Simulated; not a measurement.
**Swapping elements in the structure of Ag**

All numbers below come from DFT PBEsol, scalar-relativistic, plane waves, PAW. Run with 420 eV cutoff, 18×18×6 k-mesh, Gaussian smearing of 0.10 eV, no spin polarisation.

Reference structure (relaxed):

```
Ag
1.0
     2.86746    0.00000    0.00000
    -1.43373    2.48330    0.00000
     0.00000    0.00000    9.36508
Ag
4
Direct
  0.00000 0.00000 0.00000
  0.00000 0.00000 0.50000
  0.33333 0.66667 0.25000
  0.66667 0.33333 0.75000
```

Each substitution replaces an element on all its sites; cell and atoms are then relaxed within the symmetry of the start. The crystals needn't be the stable forms of their compositions. Lengths are those of the primitive cell. Mesh and smearing follow each crystal's size and gap, and all runs are without spin polarisation.

Energies of formation count from the elements' standard states in the same functional (gases as molecules, bromine and mercury as crystals, carbon as graphite, phosphorus as black phosphorus), at zero temperature and without zero-point motion.

Alkali and heavier alkaline-earth metals are so soft that the uneven stress left by the relaxation (up to 0.02 GPa here) can hold the cell's axes a few per cent from the minimum, so a small departure from a more symmetric cell means little.

```
formula V (Å³/atom) a (Å) b (Å) c (Å) gap (eV) space group  ΔH_f (eV/atom)
     Ag        16.67  2.867  2.867  9.365     metal P6_3/mmc (194)           0.005
```

(1) One substitution gave 36.38 Å³/atom, a metal and a formation energy of -0.003 eV/atom. Which?
A. Ag→Na
B. Ag→Pd
C. Ag→Li
D. Ag→K

Answers

(1) A. Na.

Run times: 10 of the runs behind this needed 1.3 to 96 s of wall time each (median 9.5 s), on 1 to 4 threads of AMD EPYC 7R43 (Zen 3) or Arm Neoverse V2 (where recorded). Launch command of the longest: `dft run input.yaml --threads 1 --pin off --max-ram 2560MiB --backend cpu --events-out ev --progress --plain --runs-dir out`. Some hosts were shared, so the times are rough. The program was a development build.
